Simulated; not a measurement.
Input and command of a calculation (plane waves; scalar-relativistic PAW potentials unless the input names others):

```yaml
crystal:
  lattice:
    - [-1.627752763, 1.627752763, 1.627752763]
    - [1.627752763, -1.627752763, 1.627752763]
    - [1.627752763, 1.627752763, -1.627752763]
  atoms:
    - { symbol: Ti, position: [0.0, 0.0, 0.0] }
basis:
  ecutwfc: 420
kpoints:
  mp_grid: { grid: [20, 20, 20] }
hamiltonian:
  xc: pbe
scf:
  occupations: { method: fermi_dirac, width: 0.15 }
  max_iter: [1, 2]
output:
  forces: true
  eigenvalues: true
  stress: true
relax:
  adjacent_minimum: "off"
  f_tol: 0.001
  max_steps: 60
  cell: { stress_tol: 0.01 }
```

```bash
dft run input.yaml --threads 1 --pin off --max-ram 3072MiB --backend cpu --events-out ev --progress --plain --runs-dir out
```

Question: Will this input run?

Answer: The program refuses it, because of a value of the wrong type (scf.max_iter: not typed → [1, 2]). Without that key it is accepted.

Abridged log:
```
Error: YAML parse error: error: line 16 column 13: expected string scalar
  --> <input>:16:13
   |
14 | scf:
15 |   occupations: { method: fermi_dirac, width: 0.15 }
16 |   max_iter: [1, 2]
   |             ^ expected string scalar
17 | output:
18 |   forces: true
   |
```